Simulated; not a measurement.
# Rh: the effect of functional

Crystal: Rh.

```
CELL_PARAMETERS angstrom
2.76692 0.00000 0.00000
-1.38346 2.39622 0.00000
0.00000 0.00000 4.48677
ATOMIC_POSITIONS crystal
Rh 0.33333 0.66667 0.25000
Rh 0.66667 0.33333 0.75000
```

This isn't the form of Rh at room conditions, which is fcc.

The cell isn't the ideal one: volume scaled by 1.04.

Alike in all runs:

```yaml
Program: an electronic-structure code
Task: single point
Potentials_or_basis: all-electron LAPW, scalar-relativistic
Basis_error_allowed: 0.001 eV/atom
k_mesh: 11 × 11 × 6
Occupations: fermi-dirac, width 0.05 eV
Spin: no spin polarisation
```

**Question.** One run gave: pressure -26.7 GPa. Which functional did it use?
A. LDA
B. PBEsol
C. r2SCAN

**Answer.** A.

```tsv
functional	cutoff	pressure (GPa)
LDA	262 eV (chosen from the basis error)	-26.7
PBEsol	263 eV (chosen from the basis error)	-21.4
r2SCAN	263 eV (chosen from the basis error)	-17.6
```

Runs at the PBE level aren't shown here.

Wall-clock times with 2 atoms in the input: PBEsol single point, 22 s; r2SCAN single point, 24 s; LDA single point, 27 s. They ran on one thread of Intel Xeon at 2.7 GHz. Each time covers all that its run computed. The hosts were shared, and the program was a development build.
